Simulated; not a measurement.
# TaAl3: single points about a listed cell

How do energy, forces, pressure and gap of TaAl3 change under further strains and shifts, distortions that keep the symmetry, other functionals? Each case is one self-consistent run.

Program: an electronic-structure code. Level of theory: DFT PBE, scalar-relativistic, plane waves, PAW. These are calculated values, not measurements.

1 further run of the same task is left out (set aside as unsound or not needed).

## Step 1: Starting point

The structure is tetragonal, space group I4/mmm (No. 139). The conventional cell has a = 3.841 Å, b = 3.841 Å, c = 8.540 Å, α = 90.00°, β = 90.00°, γ = 90.00°. Around Ta (site symmetry 4/mmm) lie 12 Al at 2.72 to 2.87 Å. Al (site symmetry 4/mmm) is surrounded by 4 Ta at 2.72 Å and 8 Al at 2.87 Å. Al (site symmetry -4m2) is surrounded by 8 Al at 2.72 to 2.87 Å and 4 Ta at 2.87 Å.

Structure file:

```cif
data_structure
_symmetry_space_group_name_H-M 'I4/mmm'
_symmetry_Int_Tables_number 139
_cell_length_a 3.8412
_cell_length_b 3.8412
_cell_length_c 8.5402
_cell_angle_alpha 90.000
_cell_angle_beta 90.000
_cell_angle_gamma 90.000
_cell_volume 126.01
loop_
_atom_site_label
_atom_site_type_symbol
_atom_site_symmetry_multiplicity
_atom_site_Wyckoff_symbol
_atom_site_fract_x
_atom_site_fract_y
_atom_site_fract_z
_atom_site_occupancy
Ta1 Ta 2 b 0.50000 0.50000 0.00000 1
Al1 Al 2 a 0.00000 0.00000 0.00000 1
Al2 Al 4 d 0.00000 0.50000 0.25000 1
```

The structure comes from the Crystallography Open Database.

## Step 2: Functional and cell changed: PBEsol

Against the listed cell: strain xx, yy, zz, yz, xz, xy = -0.8, -0.8, +0.7, +0.0, +0.0, +0.0 %.

The input, input.yaml:

```yaml
crystal:
  lattice:
    - [-1.90446696, 1.90446696, 4.29828266]
    - [1.90446696, -1.90446696, 4.29828266]
    - [1.90446696, 1.90446696, -4.29828266]
  atoms:
    - { symbol: Ta, position: [0.5, 0.5, 0.0] }
    - { symbol: Al, position: [0.0, 0.0, 0.0] }
    - { symbol: Al, position: [0.75, 0.25, 0.5] }
    - { symbol: Al, position: [0.25, 0.75, 0.5] }
basis:
  ecutwfc: 420
kpoints:
  mp_grid: { grid: [16, 16, 16] }
hamiltonian:
  xc: pbesol
scf:
  occupations: { method: gaussian, width: 0.1 }
output:
  forces: true
  stress: true
  eigenvalues: true
```

## Step 3: A distortion that keeps the symmetry

Edit input.yaml of step 2 so:

```diff
@@ -2,5 +2,5 @@
   lattice:
-    - [-1.90446696, 1.90446696, 4.29828266]
-    - [1.90446696, -1.90446696, 4.29828266]
-    - [1.90446696, 1.90446696, -4.29828266]
+    - [-1.93087521, 1.93087521, 4.228893535]
+    - [1.93087521, -1.93087521, 4.228893535]
+    - [1.93087521, 1.93087521, -4.228893535]
   atoms:
@@ -15,3 +15,3 @@
 hamiltonian:
-  xc: pbesol
+  xc: pbe
 scf:
@@ -22 +22,2 @@
   eigenvalues: true
+  populations: true
```

## Step 4: A distortion that keeps the symmetry

Edit input.yaml of step 3 so:

```diff
@@ -2,5 +2,5 @@
   lattice:
-    - [-1.93087521, 1.93087521, 4.228893535]
-    - [1.93087521, -1.93087521, 4.228893535]
-    - [1.93087521, 1.93087521, -4.228893535]
+    - [-1.923173604, 1.923173604, 4.660130934]
+    - [1.923173604, -1.923173604, 4.660130934]
+    - [1.923173604, 1.923173604, -4.660130934]
   atoms:
@@ -22,2 +22 @@
   eigenvalues: true
-  populations: true
```

Before running it: what results should come out? Wanted: for each run, case; energy; pressure; largest force.

The runs gave:

| step | case | energy (meV/atom) | pressure (GPa) | largest force (eV/Å) | gap on the mesh (eV) |
| --- | --- | --- | --- | --- | --- |
| 2 | functional and cell changed: PBEsol | n/a | 0.0 | 0.00 | 0.00 |
| 3 | a distortion that keeps the symmetry | +0.0 | 1.5 | 0.00 | 0.00 |
| 4 | a distortion that keeps the symmetry | +85.5 | -7.6 | 0.00 | 0.00 |

Energies are counted from step 3, with the smearing taken to zero. Other atoms or functionals have another zero of energy (n/a). A gap of 0.00 means none on the mesh at this level.

In words: The distorted cells of the listed formula and level show no gap on the mesh. The runs treat Ta without spin-orbit coupling.

Wall-clock times with 4 atoms in the input: PBEsol single point, 17 s; PBE single point (2 runs), 19 to 21 s each. They ran on one thread (processor not recorded). The times give a sense of scale, and aren't a controlled comparison. The program was a development build.
